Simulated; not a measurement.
Crystal: TlCl.

```
Tl Cl
1.0
     3.83400    0.00000    0.00000
     0.00000    3.83400    0.00000
     0.00000    0.00000    3.83400
Tl Cl
1 1
Direct
  0.00000 0.00000 0.00000
  0.50000 0.50000 0.50000
```

Base run:

```yaml
Program: an electronic-structure code
Functional: PBEsol
Potentials_or_basis: all-electron LAPW, scalar-relativistic
Cutoff: 145 eV (chosen from the basis error)
Basis_error_allowed: 0.001 eV/atom
k_mesh: 7 × 7 × 7
Occupations: fermi-dirac, width 0.05 eV
Spin: no spin polarisation
```

Its results: pressure -1.3 GPa.

**Question.** The run is repeated on the same cell with these changes: potentials or basis from all-electron LAPW, scalar-relativistic to all-electron LAPW, non-relativistic. What comes out?

**Answer.** Pressure -0.1 GPa.

Caveats: relativity is left out, which matters for the heavier elements (some runs).

Run times: of two timed runs behind this (PBEsol band structure), the shorter took 4.7 s of wall time and the longer 5.2 s, on one thread of Intel Xeon Platinum 8488C (Sapphire Rapids). Shared hosts; development build.
